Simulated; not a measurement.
## EuO: the effect of functional

The system is EuO.

```
Eu O
1.0
     0.00000    2.58898    2.58898
     2.58898    0.00000    2.58898
     2.58898    2.58898    0.00000
Eu O
1 1
Direct
  0.00000 0.00000 0.00000
  0.50000 0.50000 0.50000
```

The cell isn't the ideal one: volume scaled by 1.02.

Alike in all runs:

```yaml
Program: an electronic-structure code
Task: single point
Potentials_or_basis: all-electron LAPW, scalar-relativistic
Basis_error_allowed: 0.001 eV/atom
k_mesh: 9 × 9 × 9
Occupations: fermi-dirac, width 0.05 eV
Spin: collinear spin, ferromagnetic start
Starting_moments: "[7.0, 0.0] μB"
```

Task: One run gave: pressure -13.9 GPa; moment 6.94 μB. Which functional did it use?
A. LDA
B. PBEsol
C. r2SCAN

Result: A.

| functional | cutoff | pressure (GPa) | moment (μB) |
| --- | --- | --- | --- |
| LDA | 286 eV (chosen from the basis error) | -13.9 | 6.94 |
| PBEsol | 287 eV (chosen from the basis error) | -10.2 | 6.98 |
| r2SCAN | 287 eV (chosen from the basis error) | -6.6 | 6.99 |

Caveats: an open f shell can end in a state above the lowest; a cell with one magnetic atom can't hold antiferromagnetic order, which such compounds often take.

Runs at the PBE level aren't shown here.

Wall time of the runs with 2 atoms in the input: LDA single point, 5.9 s; PBEsol single point, 6 s; r2SCAN single point, 11 s. They ran on 2 threads of AMD EPYC 9R45 (Zen 5). The times give a sense of scale, and aren't a controlled comparison. The hosts were shared with other jobs. The program was a development build.
